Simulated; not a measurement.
# TiAs (P6_3/mmc): notebook

The runs below take TiAs through single point, with PBEsol.

All numbers are computed with an electronic-structure code; they aren't measurements. Logs are shortened: lines on timing, memory, paths and dates and some standing lists are left out, and cuts for length are marked.

## (1) Starting point

The structure is hexagonal, space group P6_3/mmc (No. 194). Conventional cell: a = 3.680 Å, b = 3.680 Å, c = 6.024 Å, α = 90.00°, β = 90.00°, γ = 120.00°. Around As (site symmetry -6m2) lie 6 Ti at 2.60 Å. Ti (site symmetry -3m) has 6 As at 2.60 Å as nearest neighbours.

The cell is a database's computed one.

## (2) Single point, PBEsol, 16.60 Å³/atom (volume scaled by 0.94)

The input, input.yaml:

```yaml
crystal:
  lattice:
    - [3.6050605546, 0.0, 0.0]
    - [-1.8025302773, 3.1220740225, 0.0]
    - [0.0, 0.0, 5.9007005559]
  atoms:
    - { symbol: As, position: [0.3333333333, 0.6666666667, 0.25] }
    - { symbol: As, position: [0.6666666667, 0.3333333333, 0.75] }
    - { symbol: Ti, position: [0.0, 0.0, 0.0] }
    - { symbol: Ti, position: [0.0, 0.0, 0.5] }
kpoints:
  mp_grid: { grid: [8, 8, 5] }
scf:
  occupations: { method: fermi_dirac, width: 0.05 }
hamiltonian:
  xc: pbesol
  pseudopotentials: { kind: all_electron, lapw: { basis_error: 0.001 } }
output:
  forces: true
  stress: true
  eigenvalues: true
```

Potentials or basis: all-electron LAPW, scalar-relativistic.

The run is started by

```
$ dft run input.yaml --threads 2 --pin off --max-ram 8192MiB --backend cpu --events-out ev --progress --plain --runs-dir out
```

What it wrote:

```text
Warning: RAYON_NUM_THREADS=2 ignored (pool sized by the plan → 2); use --threads N
LAPW: plane waves up to 8.541 Å⁻¹, error target 1.0e-3 eV per atom; small_component_spin mean_spin; Ti in spheres of 1.276 Å, 12 of its electrons in bands, Dirac shells []; As in spheres of 1.275 Å, 23 of its electrons in bands, Dirac shells [] (how accurate: hamiltonian.pseudopotentials.lapw.basis_error, Limitations)
Engine: dft, aarch64-unknown-linux-gnu
Pseudopotentials: kind: all_electron
Pseudopotential: As, LAPW, valence charge 23, lapw/all_electron/scalar/gaussian/As, Koelling and Harmon's equation, gaussian nucleus
Pseudopotential: Ti, LAPW, valence charge 12, lapw/all_electron/scalar/gaussian/Ti, Koelling and Harmon's equation, gaussian nucleus
Functional definition: PBEsol
  exchange = pbesol_x
  correlation = pbesol_c
Crystal: 4 atoms, lattice volume = 66.414 Å³
Basis set: ecut = 277.90192664662413 eV, 701 PW (Γ), exchange–correlation at level 2
Bands: 42, of which v1, the nominal top of the filled ones, is band 35 counted from 1 (34 counted from 0)
Symmetry: 24 space group operations
Space group: P63/mmc (ITA 194), of the structure as read, at distance tolerance 4.0e-5 Å
k-points: 30 of 320
Non-local potential: As, projectors of the file, none
Non-local potential: Ti, projectors of the file, none
Initial density: superposition of atomic densities (chi_scale 0.1, normalization cell, long waves kept (reshape's long-wave potential 0.00 eV rms))
Initial wavefunctions: plane waves of lowest kinetic energy (no species holds an atomic orbital)
Functional: x = pbesol(κ = 0.804, μ = 0.12345679012345678), c = pbesol(β = 0.046)
iter 1 solved again at ethr=1.20e-3 eV; its pass at ethr=1.00e-1 eV (dr2=8.43e-1 eV) is discarded
SCF iter   1: F=—  HF=-169381.095860 eV  |F-HF|=—  |Δ(HF+E_count)|=         —  Δρ=3.21e-2  dr2=8.48e-1  ethr=1.20e-3  ⟨swp⟩=2.0  Hψ=8207  notcnv=0
preconditioner: auto → Kerker (q_TF=auto, 2.752 Å⁻¹)  [metal: Δε(μ)=0.020 eV  Ē_g=6.890 eV  σ=0.050 eV  W_gap=0.10  n_scr=22 (ndim 8)  ℏωp=19.3 eV  f_vac=0.000  D(μ)=4.04/eV (n_scr^D=36)]
SCF iter   2: F=—  HF=-169380.787068 eV  |F-HF|=—  |Δ(HF+E_count)|=   3.09e-1  Δρ=1.82e-2  dr2=3.49e-1  ethr=1.20e-3  ⟨swp⟩=3.0  Hψ=4026  notcnv=0
SCF iter   3: F=—  HF=-169380.706795 eV  |F-HF|=—  |Δ(HF+E_count)|=   8.03e-2  Δρ=1.51e-2  dr2=2.16e-1  ethr=4.98e-4  ⟨swp⟩=2.2  Hψ=3938  notcnv=0
SCF iter   4: F=—  HF=-169380.661541 eV  |F-HF|=—  |Δ(HF+E_count)|=   4.53e-2  Δρ=6.31e-3  dr2=4.26e-2  ethr=3.09e-4  ⟨swp⟩=2.0  Hψ=3851  notcnv=0
SCF iter   5: F=—  HF=-169380.644341 eV  |F-HF|=—  |Δ(HF+E_count)|=         —  Δρ=2.34e-3  dr2=6.27e-3  ethr=6.09e-5  ⟨swp⟩=2.0  Hψ=3786  notcnv=0
the basis was enlarged: its passes take 173.9 KiB over the memory plan, 2 of 2 planned eigensolver slots
iter 6 solved again at ethr=5.97e-7 eV; its pass at ethr=8.96e-6 eV (dr2=4.18e-4 eV) is discarded
SCF iter   6: F=—  HF=-169380.642998 eV  |F-HF|=—  |Δ(HF+E_count)|=   1.34e-3  Δρ=7.83e-4  dr2=4.18e-4  ethr=5.97e-7  ⟨swp⟩=2.0  Hψ=6360  notcnv=0
SCF iter   7: F=—  HF=-169380.643078 eV  |F-HF|=—  |Δ(HF+E_count)|=   7.97e-5  Δρ=2.45e-4  dr2=4.49e-5  ethr=5.97e-7  ⟨swp⟩=2.0  Hψ=3741  notcnv=0
SCF iter   8: F=—  HF=-169380.643085 eV  |F-HF|=—  |Δ(HF+E_count)|=   6.98e-6  Δρ=4.18e-5  dr2=1.73e-6  ethr=6.41e-8  ⟨swp⟩=2.2  Hψ=3748  notcnv=0
SCF iter   9: F=—  HF=-169380.643084 eV  |F-HF|=—  |Δ(HF+E_count)|=   5.05e-7  Δρ=1.65e-5  dr2=2.43e-7  ethr=2.48e-9  ⟨swp⟩=2.2  Hψ=3747  notcnv=0
SCF iter  10: F=-169380.643084 eV  HF=-169380.643084 eV  |F-HF|=7.50e-8  |Δ(HF+E_count)|=   3.42e-8  Δρ=6.72e-6  dr2=4.81e-8  ethr=3.47e-10  ⟨swp⟩=2.0  Hψ=3741  notcnv=0
SCF 1 converged in 10 iterations: F = -169380.643084 eV  dr2 = 4.81e-8
SCF converged after 10 iterations
Free energy (F): -169380.643084 eV
Harris-Foulkes:  -169380.643084 eV  (|F-HF|=7.50e-8)
Internal energy: -169380.609325 eV  (E = F + TS)
E sigma→0 (E₀):  -169380.626204 eV
Entropy (-TS):   -0.033760 eV (-8.440 meV/atom)
Fermi energy:    14.846634 eV
--- Per-component energies (eV) ---
  E_band       = -2657.309208
  E_kinetic    = 172558.624634
  E_xc         = -6725.569388
  E_electrostatic = -335213.664571  (all electrons and nuclei)
  E_smearing   = -0.033760  (= −TS)
  E_closure    = 0.000000  (closes the sum)
  E_atoms      = -169352.159286  (free atoms, spherical and without spin; not in F)
  Σ components = -169380.643084   (vs F -169380.643084, Δ=0.00e0)
  Basis errors (estimates in eV, not in F): energy 2.9e-4 per atom: plane waves 2.6e-4 (1.4e-4 summed), levels above the bands 3.4e-32, relativity 3.5e-9, radial functions 3.6e-5, core shells 9.3e-7; eigenvalues (radial functions only) 1.4e-6; not estimated: angular momenta, meshes, grids; target (lapw.basis_error) 1.0e-3; muffin-tin radii Ti 1.276 Å, As 1.275 Å
--- Forces (eV/Å), atoms counted from 1 ---
  atom   1  As     0.00000000     0.00000000     0.00000000
  atom   2  As     0.00000000    -0.00000000     0.00000000
  atom   3  Ti     0.00000000    -0.00000000     0.00000000
  atom   4  Ti    -0.00000000    -0.00000000     0.00000000
  max |Σ_I F_I| component: 3.47e-18 eV/Å
--- Stress (GPa, compression-positive) ---
        3.425694      -0.000000       0.000000
        0.000000       3.425694       0.000000
        0.000000       0.000000       6.890062
  P = ⅓ Tr σ = 4.5805 GPa (45.805 kbar)
--- Band table (eV; the first three rows and the last of 30) ---
  k-point 0: bands = ["-169.6842", "-169.6842", "-113.2573", "-113.2573", "-113.2418", "-113.2418", "-113.2417", "-113.2417", "-42.0947", "-42.0572", "-20.5393", "-20.5393", "-20.5298", "-20.5298", "-20.5204", "-20.5204", "-20.5156", "-20.5139", "-20.5062", "-20.5062", "-18.5495", "-18.5121", "-18.5121", "-18.4734", "-18.4734", "-18.1987", "1.7205", "4.0552", "8.5985", "11.8329", "11.8329", "13.3656", "14.6011", "14.6011", "14.7919", "14.7919", "15.7990", "15.8492", "15.8492", "16.5175", "16.5175", "18.2679"]
  k-point 1: bands = ["-169.6842", "-169.6842", "-113.2573", "-113.2573", "-113.2418", "-113.2418", "-113.2417", "-113.2417", "-42.0912", "-42.0608", "-20.5392", "-20.5392", "-20.5325", "-20.5325", "-20.5173", "-20.5173", "-20.5154", "-20.5140", "-20.5068", "-20.5068", "-18.5168", "-18.5084", "-18.5084", "-18.4771", "-18.4771", "-18.2331", "1.8745", "3.6960", "9.1730", "11.9861", "11.9861", "13.1124", "14.0871", "14.0871", "14.7179", "14.7179", "15.5192", "15.9026", "15.9026", "17.1099", "17.1099", "17.5478"]
  k-point 2: bands = ["-169.6842", "-169.6842", "-113.2573", "-113.2573", "-113.2417", "-113.2417", "-113.2417", "-113.2417", "-42.0818", "-42.0702", "-20.5383", "-20.5383", "-20.5361", "-20.5361", "-20.5149", "-20.5144", "-20.5125", "-20.5125", "-20.5088", "-20.5088", "-18.4988", "-18.4988", "-18.4868", "-18.4868", "-18.4305", "-18.3221", "2.3170", "2.9806", "10.5011", "12.0254", "12.4379", "12.4379", "13.1612", "13.1612", "15.0454", "15.0454", "15.5031", "15.5031", "15.6705", "16.4909", "18.3520", "18.3520"]
  k-point 29: bands = ["-169.6842", "-169.6842", "-113.2573", "-113.2573", "-113.2418", "-113.2418", "-113.2418", "-113.2418", "-42.0750", "-42.0637", "-20.5448", "-20.5431", "-20.5367", "-20.5352", "-20.5103", "-20.5098", "-20.5091", "-20.5056", "-20.5040", "-20.5035", "-18.5784", "-18.5612", "-18.5477", "-18.5302", "-18.3955", "-18.2918", "4.0849", "4.0857", "9.6838", "9.8650", "10.9039", "11.4927", "12.0406", "12.0561", "14.9668", "15.0937", "15.8176", "16.2275", "16.4505", "16.7216", "16.9633", "17.4181"]
```

Run time: 11 s. Hardware: 2 threads of Arm Neoverse V2, shared host; peak memory 0.43 GiB.

What came out:

```
Free energy            : -169380.6431 eV
Pressure               : 4.6 GPa
Band gap on the k mesh : none (metal or under the smearing width)
```

## (3) Single point, PBEsol, 16.96 Å³/atom (volume scaled by 0.96)

input.yaml, as its differences from that of step 2:

```diff
@@ -2,5 +2,5 @@
   lattice:
-    - [3.6050605546, 0.0, 0.0]
-    - [-1.8025302773, 3.1220740225, 0.0]
-    - [0.0, 0.0, 5.9007005559]
+    - [3.6304491415, 0.0, 0.0]
+    - [-1.8152245707, 3.1440611837, 0.0]
+    - [0.0, 0.0, 5.9422561543]
   atoms:
```

Potentials or basis: all-electron LAPW, scalar-relativistic.

The run is started by

```
$ dft run input.yaml --threads 2 --pin off --max-ram 8192MiB --backend cpu --events-out ev --progress --plain --runs-dir out
```

Run time: 11 s. Hardware: 2 threads of Arm Neoverse V2, shared host; peak memory 0.42 GiB.

It converged, with:

* Free energy: -169380.6700 eV
* Pressure: 1.6 GPa
* Band gap on the k mesh: none (metal or under the smearing width)

## (4) Single point, PBEsol, 17.31 Å³/atom (volume scaled by 0.98)

input.yaml, as its differences from that of step 3:

```diff
@@ -2,5 +2,5 @@
   lattice:
-    - [3.6304491415, 0.0, 0.0]
-    - [-1.8152245707, 3.1440611837, 0.0]
-    - [0.0, 0.0, 5.9422561543]
+    - [3.655487513, 0.0, 0.0]
+    - [-1.8277437565, 3.1657450495, 0.0]
+    - [0.0, 0.0, 5.9832385263]
   atoms:
```

The run is started by

```
$ dft run input.yaml --threads 2 --pin off --max-ram 8192MiB --backend cpu --events-out ev --progress --plain --runs-dir out
```

Wall time 11 s (2 threads of Arm Neoverse V2, shared host); peak memory 0.43 GiB.

The run converged. Its results:

| Item | Value |
| --- | --- |
| Free energy | -169380.6718 eV |
| Pressure | -1.1 GPa |
| Band gap on the k mesh | none (metal or under the smearing width) |

## (5) Single point, PBEsol, 17.66 Å³/atom

input.yaml, as its differences from that of step 4:

```diff
@@ -2,5 +2,5 @@
   lattice:
-    - [3.655487513, 0.0, 0.0]
-    - [-1.8277437565, 3.1657450495, 0.0]
-    - [0.0, 0.0, 5.9832385263]
+    - [3.6801875022, 0.0, 0.0]
+    - [-1.8400937511, 3.1871358676, 0.0]
+    - [0.0, 0.0, 6.02366704]
   atoms:
```

The run is started by

```
$ dft run input.yaml --threads 2 --pin off --max-ram 8192MiB --backend cpu --events-out ev --progress --plain --runs-dir out
```

Wall time 11 s (2 threads of Arm Neoverse V2, shared host); peak memory 0.42 GiB.

Results (log left out):

| Quantity | Value |
| --- | --- |
| Free energy | -169380.6512 eV |
| Pressure | -3.5 GPa |
| Band gap on the k mesh | none (metal or under the smearing width) |

## (6) Single point, PBEsol, 18.02 Å³/atom (volume scaled by 1.02)

input.yaml, as its differences from that of step 5:

```diff
@@ -2,5 +2,5 @@
   lattice:
-    - [3.6801875022, 0.0, 0.0]
-    - [-1.8400937511, 3.1871358676, 0.0]
-    - [0.0, 0.0, 6.02366704]
+    - [3.7045603152, 0.0, 0.0]
+    - [-1.8522801576, 3.2082433428, 0.0]
+    - [0.0, 0.0, 6.0635600373]
   atoms:
```

Potentials or basis: all-electron LAPW, scalar-relativistic.

The run is started by

```
$ dft run input.yaml --threads 2 --pin off --max-ram 8192MiB --backend cpu --events-out ev --progress --plain --runs-dir out
```

Wall time 11 s (2 threads of Arm Neoverse V2, shared host); peak memory 0.42 GiB.

Results (log left out):

```yaml
Free_energy: -169380.6104 eV
Pressure: -5.7 GPa
Band_gap_on_the_k_mesh: none (metal or under the smearing width)
```

## (7) Single point, PBEsol, 18.37 Å³/atom (volume scaled by 1.04)

input.yaml, as its differences from that of step 6:

```diff
@@ -2,5 +2,5 @@
   lattice:
-    - [3.7045603152, 0.0, 0.0]
-    - [-1.8522801576, 3.2082433428, 0.0]
-    - [0.0, 0.0, 6.0635600373]
+    - [3.7286165757, 0.0, 0.0]
+    - [-1.8643082878, 3.2290766755, 0.0]
+    - [0.0, 0.0, 6.1029349071]
   atoms:
```

The run is started by

```
$ dft run input.yaml --threads 2 --pin off --max-ram 8192MiB --backend cpu --events-out ev --progress --plain --runs-dir out
```

Run time: 12 s. Hardware: 2 threads of Arm Neoverse V2, shared host; peak memory 0.42 GiB.

It converged, with:

- Free energy: -169380.5516 eV
- Pressure: -7.6 GPa
- Band gap on the k mesh: none (metal or under the smearing width)

## (8) Single point, PBEsol, 18.72 Å³/atom (volume scaled by 1.06)

input.yaml, as its differences from that of step 7:

```diff
@@ -2,5 +2,5 @@
   lattice:
-    - [3.7286165757, 0.0, 0.0]
-    - [-1.8643082878, 3.2290766755, 0.0]
-    - [0.0, 0.0, 6.1029349071]
+    - [3.7523663662, 0.0, 0.0]
+    - [-1.8761831831, 3.2496445974, 0.0]
+    - [0.0, 0.0, 6.141808152]
   atoms:
```

The run is started by

```
$ dft run input.yaml --threads 2 --pin off --max-ram 8192MiB --backend cpu --events-out ev --progress --plain --runs-dir out
```

Run time: 12 s. Hardware: 2 threads of Arm Neoverse V2, shared host; peak memory 0.42 GiB.

The run converged. Its results:

```
Free energy            : -169380.4765 eV
Pressure               : -9.4 GPa
Band gap on the k mesh : none (metal or under the smearing width)
```
